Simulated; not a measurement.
# YPt3: response to uniaxial strain along a

The task here is to estimate one member of a computed series from the others.

Method: DFT PBEsol, scalar-relativistic, plane waves, PAW.

2 further runs of the same task are left out: 2 set aside as unsound or not needed.

**The structure to begin with**

Symmetry: Pm-3m, No. 221, cubic system. The conventional cell has a = 4.062 Å, b = 4.062 Å, c = 4.062 Å, α = 90.00°, β = 90.00°, γ = 90.00°. Y (site symmetry m-3m) has 12 Pt at 2.87 Å in its first shell of neighbours. Around Pt (site symmetry 4/mmm) lie 4 Y at 2.87 Å and 8 Pt at 2.87 Å.

As a file:

```cif
data_structure
_symmetry_space_group_name_H-M 'P 1'
_symmetry_Int_Tables_number 1
_cell_length_a 4.0619
_cell_length_b 4.0619
_cell_length_c 4.0619
_cell_angle_alpha 90.000
_cell_angle_beta 90.000
_cell_angle_gamma 90.000
_cell_volume 67.02
loop_
_atom_site_label
_atom_site_type_symbol
_atom_site_fract_x
_atom_site_fract_y
_atom_site_fract_z
_atom_site_occupancy
Y1 Y 0.00000 0.00000 0.00000 1
Pt1 Pt 0.00000 0.50000 0.50000 1
Pt2 Pt 0.50000 0.00000 0.50000 1
Pt3 Pt 0.50000 0.50000 0.00000 1
```

This cell was relaxed beforehand with the same method: volume 16.75 Å³/atom, gap on the mesh none (metal).

Set-up of the first run:

File input.yaml:

```yaml
crystal:
  lattice:
    - [4.0618730068, 0.0, 0.0]
    - [0.0, 4.0618730068, 0.0]
    - [0.0, 0.0, 4.0618730068]
  atoms:
    - { symbol: "Y", position: [0.0, 0.0, 0.0] }
    - { symbol: Pt, position: [0.0, 0.5, 0.5] }
    - { symbol: Pt, position: [0.5, 0.0, 0.5] }
    - { symbol: Pt, position: [0.5, 0.5, 0.0] }
basis:
  ecutwfc: 420
kpoints:
  mp_grid: { grid: [14, 14, 14] }
hamiltonian:
  xc: pbesol
scf:
  occupations: { method: gaussian, width: 0.1 }
output:
  forces: true
  stress: true
  eigenvalues: true
```

The run is started by

```console
$ dft run input.yaml --threads 1 --pin off --max-ram 2560MiB --backend cpu --events-out ev --progress --plain --runs-dir out
```

Steps of the session up to this table: The unstrained reference; The cell strained by -1.5 %; At +1.5 %; Strain -3.0 %; The cell strained by +3.0 %; At -4.5 %; The cell strained by +4.5 %.

One table of the session follows, with a row left open; its other results are not shown here.

Lengths are those of the vectors of the cell that was run; stresses in GPa:

```
strain (%)  ΔE (meV/atom)  a (Å)  b (Å)  c (Å)
      -4.5           18.8  3.879  4.136  4.136
      -3.0            8.4  3.940  4.109  4.109
      -1.5              ?      ?      ?      ?
      +0.0            0.0  4.062  4.062  4.062
      +1.5            2.0  4.123  4.042  4.042
      +3.0            7.9  4.184  4.023  4.023
      +4.5           17.9  4.245  4.006  4.006
```

**Question.** Estimate the row for strain (%) = -1.5.

Worked estimate for «ΔE (meV/atom)». A straight line through the neighbours (-3.0, 8.4) and (0.0, 0.0) gives 8.4 + (0.0 − 8.4) × (-1.5 + 3.0) / (0.0 + 3.0) = 4.2; a parabola fitted to 4 rows on both sides gives 2.1.

**Answer.** ΔE (meV/atom): 2.1; a (Å): 4.001; b (Å): 4.085; c (Å): 4.085. In «ΔE (meV/atom)» the line misses by +2.1 and the parabola by 0.0.

ΔE is over the unstrained cell. Stress in GPa, positive in compression, on the Cartesian axes of the input. 

Wall time of the runs with 4 atoms in the input: PBEsol single point, 12 s; PBEsol cell relaxation (7 runs), 33 s to 3.1 min each. They ran on one thread of Arm Neoverse V2. The times give a sense of scale, and aren't a controlled comparison. The hosts were shared with other jobs. The program was a development build.
